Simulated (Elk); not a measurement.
# BiTe (Fm-3m) in Elk: notebook

The runs below take BiTe through band structure, with PBEsol.

All numbers are computed with Elk 11.2.3 (patched build); they aren't measurements. Logs are shortened: lines on timing, memory, paths and dates and some standing lists are left out, and cuts for length are marked.

## Step 1: The crystal as given

The structure is cubic, space group Fm-3m (No. 225). The conventional cell has a = 6.129 Å, b = 6.129 Å, c = 6.129 Å, α = 90.00°, β = 90.00°, γ = 90.00°. Around Bi (site symmetry m-3m) lie 6 Te at 3.06 Å. Around Te (site symmetry m-3m) lie 6 Bi at 3.06 Å.

## Step 2: Band structure, PBEsol, 28.78 Å³/atom (volume scaled by 0.85)

elk.in reads:

```
tasks
  0
  21

xctype
  22

rgkmax
  8.0

gmaxvr
  14.0

lmaxapw
  9

lmaxo
  8

nrmtscf
  1.5

nempty
  8

epspot
  1e-06

epsengy
  1e-05

maxscl
  120

stype
  3

swidth
  0.001837466

tforce
  .true.

plot1d
  10 80
  0.0 0.0 0.0
  0.5 0.0 0.5
  0.5 0.25 0.75
  0.375 0.375 0.75
  0.0 0.0 0.0
  0.5 0.5 0.5
  0.625 0.25 0.625
  0.5 0.25 0.75
  0.5 0.5 0.5
  0.375 0.375 0.75

sppath
  './'

avec
  0.00000000000 5.79090082521 5.79090082521
  5.79090082521 0.00000000000 5.79090082521
  5.79090082521 5.79090082521 0.00000000000

atoms
  2
  'Bi.in'
  1
  0.0000000000 0.0000000000 0.0000000000   0.000 0.000 0.000
  'Te.in'
  1
  0.5000000000 0.5000000000 0.5000000000   0.000 0.000 0.000

ngridk
  7 7 7
```

Bi.in reads:

```
 'Bi'                                       : spsymb
 'bismuth'                                  : spname
  -83.0000                                  : spzn
   380947.9285                              : spmass
  0.219529E-06    2.8000    49.7254    700    : rminsp, rmt, rmaxsp, nrmt
  24                                        : nstsp
   1   0   1   2.00000  T                   : nsp, lsp, ksp, occsp, spcore
   2   0   1   2.00000  T
   2   1   1   2.00000  T
   2   1   2   4.00000  T
   3   0   1   2.00000  T
   3   1   1   2.00000  T
   3   1   2   4.00000  T
   3   2   2   4.00000  T
   3   2   3   6.00000  T
   4   0   1   2.00000  T
   4   1   1   2.00000  T
   4   1   2   4.00000  T
   4   2   2   4.00000  T
   4   2   3   6.00000  T
   4   3   3   6.00000  T
   4   3   4   8.00000  T
   5   0   1   2.00000  T
   5   1   1   2.00000  T
   5   1   2   4.00000  T
   5   2   2   4.00000  F
   5   2   3   6.00000  F
   6   0   1   2.00000  F
   6   1   1   1.00000  F
   6   1   2   2.00000  F
   1                                        : apword
    0.1500   0  F                           : apwe0, apwdm, apwve
   0                                        : nlx
   5                                        : nlorb
   0   2                                    : lorbl, lorbord
    0.1500   0  F                           : lorbe0, lorbdm, lorbve
    0.1500   1  F
   1   2                                    : lorbl, lorbord
    0.1500   0  F                           : lorbe0, lorbdm, lorbve
    0.1500   1  F
   2   2                                    : lorbl, lorbord
    0.1500   0  F                           : lorbe0, lorbdm, lorbve
    0.1500   1  F
   2   2                                    : lorbl, lorbord
    0.1500   0  F                           : lorbe0, lorbdm, lorbve
   -0.9498   0  T
   0   2                                    : lorbl, lorbord
    0.1500   0  F                           : lorbe0, lorbdm, lorbve
   -0.5393   0  T
```

Te.in reads:

```
 'Te'                                       : spsymb
 'tellurium'                                : spname
  -52.0000                                  : spzn
   232600.5708                              : spmass
  0.277350E-06    2.6000    40.9670    600    : rminsp, rmt, rmaxsp, nrmt
  17                                        : nstsp
   1   0   1   2.00000  T                   : nsp, lsp, ksp, occsp, spcore
   2   0   1   2.00000  T
   2   1   1   2.00000  T
   2   1   2   4.00000  T
   3   0   1   2.00000  T
   3   1   1   2.00000  T
   3   1   2   4.00000  T
   3   2   2   4.00000  T
   3   2   3   6.00000  T
   4   0   1   2.00000  T
   4   1   1   2.00000  T
   4   1   2   4.00000  T
   4   2   2   4.00000  F
   4   2   3   6.00000  F
   5   0   1   2.00000  F
   5   1   1   2.00000  F
   5   1   2   2.00000  F
   1                                        : apword
    0.1500   0  F                           : apwe0, apwdm, apwve
   0                                        : nlx
   5                                        : nlorb
   0   2                                    : lorbl, lorbord
    0.1500   0  F                           : lorbe0, lorbdm, lorbve
    0.1500   1  F
   1   2                                    : lorbl, lorbord
    0.1500   0  F                           : lorbe0, lorbdm, lorbve
    0.1500   1  F
   2   2                                    : lorbl, lorbord
    0.1500   0  F                           : lorbe0, lorbdm, lorbve
    0.1500   1  F
   2   2                                    : lorbl, lorbord
    0.1500   0  F                           : lorbe0, lorbdm, lorbve
   -1.5022   0  T
   0   2                                    : lorbl, lorbord
    0.1500   0  F                           : lorbe0, lorbdm, lorbve
   -0.5594   0  T
```

Potentials or basis: APW+lo.

The run is started by

```sh
$ OMP_NUM_THREADS=2 elk
```

INFO.OUT:

```text
┌─────────────────────────┐
│ Elk code version 11.2.3 │
└─────────────────────────┘

All units are atomic (Hartree, Bohr, etc.)

┌─────────────────────────────────────────────────┐
│ Ground-state run starting from atomic densities │
└─────────────────────────────────────────────────┘

Lattice vectors :
   0.000000000       5.790900825       5.790900825
   5.790900825       0.000000000       5.790900825
   5.790900825       5.790900825       0.000000000

Reciprocal lattice vectors :
 -0.5425050002      0.5425050002      0.5425050002
  0.5425050002     -0.5425050002      0.5425050002
  0.5425050002      0.5425050002     -0.5425050002

Unit cell volume      :    388.3903023
Brillouin zone volume :   0.6386622219

Muffin-tin inner radius fraction :   0.1000000000E-01

Nuclei treated as point charges

Species : 1 (Bi)
 parameters loaded from : Bi.in
 name : bismuth
 nuclear charge    :   -83.00000000
 electronic charge :    83.00000000
 atomic mass :    380947.9285
 muffin-tin radius :    2.800000000
 number of radial points in muffin-tin :   1049
 inner part over the whole radius :   0.9974849821E-02
 number on inner part of muffin-tin    :    761
 approximate nuclear radius :   0.1052171418E-03
 number of mesh points to nuclear radius :    412
 atomic positions (lattice), magnetic fields (Cartesian) :
  1 :   0.00000000  0.00000000  0.00000000    0.00000000  0.00000000  0.00000000

Species : 2 (Te)
 parameters loaded from : Te.in
 name : tellurium
 nuclear charge    :   -52.00000000
 electronic charge :    52.00000000
 atomic mass :    232600.5708
 muffin-tin radius :    2.600000000
 number of radial points in muffin-tin :    897
 inner part over the whole radius :   0.9944717976E-02
 number on inner part of muffin-tin    :    646
 approximate nuclear radius :   0.8944870508E-04
 number of mesh points to nuclear radius :    338
 atomic positions (lattice), magnetic fields (Cartesian) :
  1 :   0.50000000  0.50000000  0.50000000    0.00000000  0.00000000  0.00000000

Total number of atoms per unit cell :    2
Total muffin-tin volume :    165.5744992
 ratio of muffin-tin to unit cell volume :   0.4263095608

Spin treatment :
 spin-unpolarised

Number of Bravais lattice symmetries :   48
Number of crystal symmetries         :   48
Crystal has inversion symmetry
Real symmetric eigensolver will be used

k-point grid :      7     7     7
k-point offset :    0.000000000       0.000000000       0.000000000
k-point set is reduced with full crystal symmetry group
Total number of k-points :       20

Muffin-tin radius times maximum |G+k| :    8.000000000
 using average radius
Maximum |G+k| for APW functions       :    2.962962963
Maximum (1/2)|G+k|²                   :    4.389574760
Maximum |G| for potential and density :    14.00000000
Constant for pseudocharge density :   10
 order of it for each species :   17  17
 order of it for pair densities of each species (exact exchange by exxq0 0: 19) :   14  12
Radial integration step length :    1

G-vector grid sizes :     40    40    40
Number of G-vectors :    18053

Maximum angular momentum used for
 APW functions            :    9
 outer part of muffin-tin :    8
 inner part of muffin-tin :    2

Total nuclear charge    :   -135.0000000
Total core charge       :    104.0000000
Total valence charge    :    31.00000000
Total excess charge     :    0.000000000
Total electronic charge :    135.0000000

Effective Wigner radius, rₛ :   0.8822980782

Number of empty states         :     16
Total number of valence states :     32
Total number of core states    :    104

Third-order local-orbitals added for an l without core states : T
Total number of local-orbitals :     30

Exchange-correlation functional :     22     0     0
 PBEsol, Phys. Rev. Lett. 100, 136406 (2008)
 gradient requirement :    1
 generalised gradient approximation (GGA)

Smearing type :    3
[... 16 lines left out ...]

Energies :
 Fermi                       :     0.14580213274675
 sum of occupied eigenvalues :     -17509.517272566
 electron kinetic            :      32419.746267079
 core electron kinetic       :      32104.326506378
 Coulomb                     :     -60224.078380974
 Coulomb potential           :     -49168.858744602
 nuclear-nuclear             :     -2304.8726679317
 electron-nuclear            :     -66708.444189249
 Madelung                    :     -35639.649008673
 xc potential                :     -760.40479504296
 exchange                    :     -557.29086824634
 correlation                 :     -8.9335255864240
 electron entropic           :    -0.65386539623405E-03
 total energy                :     -28370.557161593

Density of states at Fermi energy :    61.20075224
 (states/Hartree/unit cell)

Estimated indirect band gap :   0.2509883560E-02
 from k-point 5 to k-point 10
Estimated direct band gap   :   0.6615147665E-02
 at k-point 8

Charges :
 core                        :    104.0000000
 valence                     :    31.00000000
 interstitial                :    3.759738361
 muffin-tins (core leakage)
  species : 1 (Bi)
   atom 1                    :    81.23202413     (  0.7092337135E-03)
  species : 2 (Te)
   atom 1                    :    50.00823751     (  0.4152877107E-03)
 total in muffin-tins        :    131.2402616
 total calculated charge     :    134.9987844
 total charge                :    135.0000000
 error                       :   0.1215552624E-02

┌─────────────────┐
│ Loop number : 2 │
└─────────────────┘

Energies :
 Fermi                       :     0.14708872206035
 sum of occupied eigenvalues :     -17509.380347392
 electron kinetic            :      32418.296734015
 core electron kinetic       :      32103.170011453
 Coulomb                     :     -60224.108554529
 Coulomb potential           :     -49168.832224213
 nuclear-nuclear             :     -2304.8726679317
 electron-nuclear            :     -66708.529253258
 Madelung                    :     -35639.692442423
 xc potential                :     -758.84485719435
 exchange                    :     -557.29224000949
 correlation                 :     -8.9335422512666
 electron entropic           :    -0.65385542338422E-03
 total energy                :     -28372.038256630

Density of states at Fermi energy :    61.19453139
 (states/Hartree/unit cell)

Estimated indirect band gap :   0.2519363796E-02
 from k-point 5 to k-point 10
Estimated direct band gap   :   0.6618545103E-02
 at k-point 8

Charges :
 core                        :    104.0000000
 valence                     :    31.00000000
 interstitial                :    3.759338095
 muffin-tins (core leakage)
  species : 1 (Bi)
   atom 1                    :    81.23281498     (  0.7088668410E-03)
  species : 2 (Te)
   atom 1                    :    50.00784692     (  0.4151680836E-03)
 total in muffin-tins        :    131.2406619
 total calculated charge     :    134.9987850
 total charge                :    135.0000000
 error                       :   0.1214993798E-02

RMS change in Kohn-Sham potential (target) :   0.1025387308     (  0.1000000000E-05)
Absolute change in total energy (target)   :    1.481095037     (  0.1000000000E-04)

[... 13 loops left out; their totals and residuals stand in TOTENERGY.OUT and RMSDVS.OUT ...]

┌──────────────────┐
│ Loop number : 16 │
└──────────────────┘

Energies :
 Fermi                       :     0.29518397554053
 sum of occupied eigenvalues :     -17491.142015284
 electron kinetic            :      32421.605405645
 core electron kinetic       :      32104.487030466
 Coulomb                     :     -60225.170749793
 Coulomb potential           :     -49167.110932199
 nuclear-nuclear             :     -2304.8726679317
 electron-nuclear            :     -66712.238805275
 Madelung                    :     -35641.615283694
 xc potential                :     -745.63648873021
 exchange                    :     -557.35691588524
 correlation                 :     -8.9343334581222
 electron entropic           :    -0.66473558462175E-03
 total energy                :     -28369.857258227

Density of states at Fermi energy :    62.20463016
 (states/Hartree/unit cell)

Estimated indirect band gap :   0.1423626869E-02
 from k-point 10 to k-point 10
Estimated direct band gap   :   0.1423626869E-02
 at k-point 10

Charges :
 core                        :    104.0000000
 valence                     :    31.00000000
 interstitial                :    3.728378617
 muffin-tins (core leakage)
  species : 1 (Bi)
   atom 1                    :    81.27580847     (  0.6858319517E-03)
  species : 2 (Te)
   atom 1                    :    49.99581291     (  0.4051146280E-03)
 total in muffin-tins        :    131.2716214
 total calculated charge     :    134.9988252
 total charge                :    135.0000000
 error                       :   0.1174817111E-02

RMS change in Kohn-Sham potential (target) :   0.7083626529E-08 (  0.1000000000E-05)
Absolute change in total energy (target)   :   0.6925271009E-05 (  0.1000000000E-04)

Convergence targets achieved

┌──────────────────┐
│ Loop number : 17 │
└──────────────────┘

Energies :
 Fermi                       :     0.29518397650891
 sum of occupied eigenvalues :     -17491.142015152
 electron kinetic            :      32421.605405780
 core electron kinetic       :      32104.487030585
 Coulomb                     :     -60225.170749794
 Coulomb potential           :     -49167.110932226
 nuclear-nuclear             :     -2304.8726679317
 electron-nuclear            :     -66712.238805240
 Madelung                    :     -35641.615283680
 xc potential                :     -745.63648870591
 exchange                    :     -557.35691588468
 correlation                 :     -8.9343334581925
 electron entropic           :    -0.66473558403342E-03
 total energy                :     -28369.857258092

Density of states at Fermi energy :    62.20463005
 (states/Hartree/unit cell)

Estimated indirect band gap :   0.1423627076E-02
 from k-point 10 to k-point 10
Estimated direct band gap   :   0.1423627076E-02
 at k-point 10

Charges :
 core                        :    104.0000000
 valence                     :    31.00000000
 interstitial                :    3.728378623
 muffin-tins (core leakage)
  species : 1 (Bi)
   atom 1                    :    81.27580846     (  0.6858319556E-03)
  species : 2 (Te)
   atom 1                    :    49.99581291     (  0.4051146303E-03)
 total in muffin-tins        :    131.2716214
 total calculated charge     :    134.9988252
 total charge                :    135.0000000
 error                       :   0.1174817118E-02

┌──────────────────────────────┐
│ Self-consistent loop stopped │
└──────────────────────────────┘

Warning : core states of species 1 leak from the muffin-tin :   0.6858319556E-03

Warning : core states of species 2 leak from the muffin-tin :   0.4051146303E-03

Wrote STATE.OUT

Warning : forces can be off the total's slope at a low rgkmax or by a GGA

Forces :
 species :    1 (Bi)
  atom :    1
   Hellmann-Feynman          :    -0.00000000    0.00000000    0.00000000
   IBS                       :     0.00000000   -0.00000000   -0.00000000
   total force               :     0.00000000    0.00000000   -0.00000000
   total magnitude           :     0.00000000
 species :    2 (Te)
  atom :    1
   Hellmann-Feynman          :    -0.00000000    0.00000000    0.00000000
   IBS                       :     0.00000000   -0.00000000   -0.00000000
   total force               :    -0.00000000    0.00000000    0.00000000
   total magnitude           :     0.00000000
```

It took 11 s on 2 threads of AMD EPYC 7R13 (Zen 3), shared host; peak memory 0.11 GiB.

Results:

- Free energy: -771983.1436 eV
- Band gap along the path: none (metal or under the smearing width)
- Density of states at the Fermi level: 2.29 states/eV per cell

Caveat: spin-orbit coupling is left out, which moves the levels of the heavy elements; some core charge leaks from the spheres.

[end of part 1 of 2]
